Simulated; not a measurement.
A plane-wave DFT run (scalar-relativistic PAW potentials unless the input names others): input and command.

```yaml
crystal:
  lattice:
    - [2.493928443, 0.0, 0.0]
    - [-1.2469642215, 2.1598053868, 0.0]
    - [0.0, 0.0, 8.087847557]
  atoms:
    - { symbol: Co, position: [0.0, 0.0, 0.0], spin: 1.85 }
    - { symbol: Co, position: [0.3333333333, 0.6666666667, 0.25], spin: 1.89 }
    - { symbol: Co, position: [0.0, 0.0, 0.5], spin: 1.85 }
    - { symbol: Co, position: [0.6666666667, 0.3333333333, 0.75], spin: 1.89 }
basis:
  ecutwfc: 420
kpoints:
  mp_grid: { grid: [21, 21, 6] }
hamiltonian:
  xc: pbe
scf:
  occupations: { method: gaussian, width: 0.1 }
  max_iter: 60
output:
  forces: true
  eigenvalues: true
  stress: true
magnetization:
  spin_polarized: true
total_charge: 4
```

```bash
dft run input.yaml --threads 1 --pin off --max-ram 2560MiB --backend cpu --events-out ev --progress --plain --runs-dir out
```

Abridged log:
```
Pseudopotentials: kind: paw
Pseudopotential: Co, paw, valence charge 17, recommended cutoff 420 eV (normal)
Functional definition: PBE
Crystal: 4 atoms, lattice volume = 43.564 Å³
Basis set: ecut = 420 eV, 825 PW (Γ), exchange–correlation on 36×36×120 points (8 copies of the dense FFT grid, shifted against one another)
Bands: 43, of which v1, the nominal top of the filled ones, is band 32 counted from 1 (31 counted from 0)
Symmetry: 24 space group operations
Space group: P63/mmc (ITA 194), of the structure as read, at distance tolerance 3.5e-5 Å
Magnetic group: BNS 194.263 (UNI 1493), of the structure as read, at distance tolerance 3.5e-5 Å
k-points: 192 of 2646
Initial density: superposition of atomic densities (chi_scale 0.1, normalization cell)
Starting moments: Σ|m| = 7.48 μB on 4 of 4 sites
Initial wavefunctions: pseudopotential atomic-orbital guess
Functional: x = pbe(κ = 0.804, μ = 0.21951497), c = pbe(β = 0.06672455)
SCF iter   1: F=—  HF=-20605.829365 eV  |F-HF|=—  |Δ(HF+E_count)|=         —  Δρ=4.59e-1 (↑4.59e-1 ↓2.61e-1) dr2=1.19e2  dr2_m=4.02e0  M=8.700 μB ∫|m|=8.719 μB  β_m=0.30  ethr=3.10e-3  ⟨swp⟩=5.9  Hψ=52006  notcnv=0  defer=99
Mixer restart at iter 1: flushing history
SCF iter   2: F=—  HF=-20580.345193 eV  |F-HF|=—  |Δ(HF+E_count)|=    2.55e1  Δρ=2.25e-1 (↑2.25e-1 ↓5.18e-2) dr2=2.03e1  dr2_m=3.41e0  M=9.399 μB ∫|m|=9.489 μB  β_m=0.39  ethr=3.10e-3  ⟨swp⟩=3.0  Hψ=42945  notcnv=0  defer=1207
SCF iter   3: F=—  HF=-20575.508346 eV  |F-HF|=—  |Δ(HF+E_count)|=    4.84e0  Δρ=7.28e-2 (↑4.64e-2 ↓7.28e-2) dr2=2.25e-1  dr2_m=1.24e0  M=9.815 μB ∫|m|=9.988 μB  β_m=0.59  ethr=3.10e-3  ⟨swp⟩=3.0  Hψ=37061  notcnv=0  defer=1189
SCF iter   4: F=—  HF=-20576.603133 eV  |F-HF|=—  |Δ(HF+E_count)|=    1.09e0  Δρ=5.24e-2 (↑8.09e-3 ↓5.24e-2) dr2=4.70e-1  dr2_m=3.30e-1  M=10.014 μB ∫|m|=10.289 μB  β_m=0.80  ethr=3.51e-4  ⟨swp⟩=2.9  Hψ=37518  notcnv=0  defer=976
SCF iter   5: F=—  HF=-20576.933969 eV  |F-HF|=—  |Δ(HF+E_count)|=   3.31e-1  Δρ=3.33e-2 (↑1.72e-2 ↓3.33e-2) dr2=7.46e-1  dr2_m=3.71e-2  M=10.068 μB ∫|m|=10.465 μB  β_m=0.68  ethr=3.51e-4  ⟨swp⟩=3.0  Hψ=35108  notcnv=0  defer=972
SCF iter   6: F=—  HF=-20576.930559 eV  |F-HF|=—  |Δ(HF+E_count)|=   3.41e-3  Δρ=3.89e-2 (↑1.56e-2 ↓3.89e-2) dr2=1.06e0  dr2_m=6.01e-2  M=10.069 μB ∫|m|=10.466 μB  β_m=0.46  ethr=3.51e-4  ⟨swp⟩=2.8  Hψ=34697  notcnv=0  defer=939
SCF iter   7: F=—  HF=-20576.886572 eV  |F-HF|=—  |Δ(HF+E_count)|=   4.40e-2  Δρ=1.79e-2 (↑7.50e-3 ↓1.79e-2) dr2=2.26e-1  dr2_m=1.21e-2  M=10.067 μB ∫|m|=10.463 μB  β_m=0.73  ethr=3.51e-4  ⟨swp⟩=2.1  Hψ=23784  notcnv=0  defer=939
SCF iter   8: F=—  HF=-20576.874692 eV  |F-HF|=—  |Δ(HF+E_count)|=   1.19e-2  Δρ=4.05e-3 (↑1.58e-3 ↓4.05e-3) dr2=1.15e-2  dr2_m=7.61e-4  M=10.064 μB ∫|m|=10.464 μB  β_m=0.70  ethr=3.51e-4  ⟨swp⟩=2.0  Hψ=21456  notcnv=0  defer=938
SCF iter   9: F=—  HF=-20576.874214 eV  |F-HF|=—  |Δ(HF+E_count)|=   4.77e-4  Δρ=6.78e-4 (↑2.47e-4 ↓6.78e-4) dr2=3.13e-4  dr2_m=2.45e-5  M=10.064 μB ∫|m|=10.465 μB  β_m=0.79  ethr=1.79e-5  ⟨swp⟩=1.3  Hψ=17709  notcnv=0  defer=938
SCF iter  10: F=—  HF=-20576.874229 eV  |F-HF|=—  |Δ(HF+E_count)|=   1.42e-5  Δρ=1.75e-4 (↑1.02e-4 ↓1.75e-4) dr2=9.95e-6  dr2_m=6.81e-6  M=10.063 μB ∫|m|=10.466 μB  β_m=0.85  ethr=4.89e-7  ⟨swp⟩=2.2  Hψ=24686  notcnv=0  defer=938
SCF iter  11: F=—  HF=-20576.874230 eV  |F-HF|=—  |Δ(HF+E_count)|=   1.67e-6  Δρ=7.81e-5 (↑5.38e-5 ↓7.81e-5) dr2=5.02e-6  dr2_m=7.48e-8  M=10.063 μB ∫|m|=10.466 μB  β_m=0.77  ethr=1.55e-8  ⟨swp⟩=2.2  Hψ=23487  notcnv=0  defer=938
SCF iter  12: F=—  HF=-20576.874230 eV  |F-HF|=—  |Δ(HF+E_count)|=   4.53e-7  Δρ=9.98e-6 (↑7.29e-6 ↓9.98e-6) dr2=4.63e-8  dr2_m=1.08e-8  M=10.063 μB ∫|m|=10.466 μB  β_m=0.84  ethr=7.84e-9  ⟨swp⟩=2.1  Hψ=20985  notcnv=0  defer=938
SCF iter  13: F=-20576.874230 eV  HF=-20576.874230 eV  |F-HF|=2.54e-8  |Δ(HF+E_count)|=   1.36e-9  Δρ=5.62e-6 (↑5.62e-6 ↓5.54e-6) dr2=3.03e-8  dr2_m=3.50e-10  M=10.063 μB ∫|m|=10.466 μB  ethr=7.23e-11  ⟨swp⟩=7.4  Hψ=67582  notcnv=0
SCF 1 converged in 13 iterations: F = -20576.874230 eV  dr2 = 3.03e-8
SCF converged after 13 iterations
Magnetization: 10.0632 μB (37.0316 up, 26.9684 down)
Absolute magnetization: 10.4664 μB (∫|ρ↑−ρ↓|, with the PAW one-centre terms)
Spin contamination: 0.1676 ħ² per cell (⟨S²⟩ above its minimum at these occupations)
Per-site moments (μB) at R_I (Å): [(2.56450193, 1.02392739), (2.55446253, 1.02392739), (2.56450193, 1.02392739), (2.55446253, 1.02392739)]
Free energy (F): -20576.874230 eV
Harris-Foulkes:  -20576.874230 eV  (|F-HF|=2.54e-8)
Internal energy: -20576.841981 eV  (E = F + TS)
E sigma→0 (E₀):  -20576.858105 eV
Entropy (-TS):   -0.032249 eV (-8.062 meV/atom)
Fermi energy:    17.592386 eV
--- Forces (eV/Å), atoms counted from 1 ---
  atom   1  Co     0.00000000     0.00000000     0.00000000
  atom   2  Co     0.00000000     0.00000000     0.00000000
  atom   3  Co     0.00000000     0.00000000     0.00000000
  atom   4  Co     0.00000000     0.00000000     0.00000000
--- Stress (GPa, compression-positive) ---
       99.245296       0.000000       0.000000
        0.000000      99.245296       0.000000
        0.000000       0.000000     101.598106
  P = ⅓ Tr σ = 100.0296 GPa (1000.296 kbar)
```

Question: What should be changed?

Answer: The fault is a net charge on a solid that should be neutral, 4 electrons a cell too few, offset by a uniform background, so that energy and pressure hang on that convention (total_charge: not typed → 4, the first being the value of the sound run). Setting it back cures it. The run converged all the same, with a total energy on another zero, pressure 100.03 GPa (with the neutralising background of the charged cell), largest force 0.000 eV/Å, no gap on the mesh, so convergence alone doesn't show that an input is right. A reference run on usual settings, whose relaxation ended at this geometry, converged, and the end of its own relaxation has pressure 0.04 GPa, largest force 0.000 eV/Å, no gap on the mesh.

Time: 37 s on 1 thread of Intel(R) Xeon(R) 6975P-C (Granite Rapids), on a shared host, peak memory 0.87 GiB.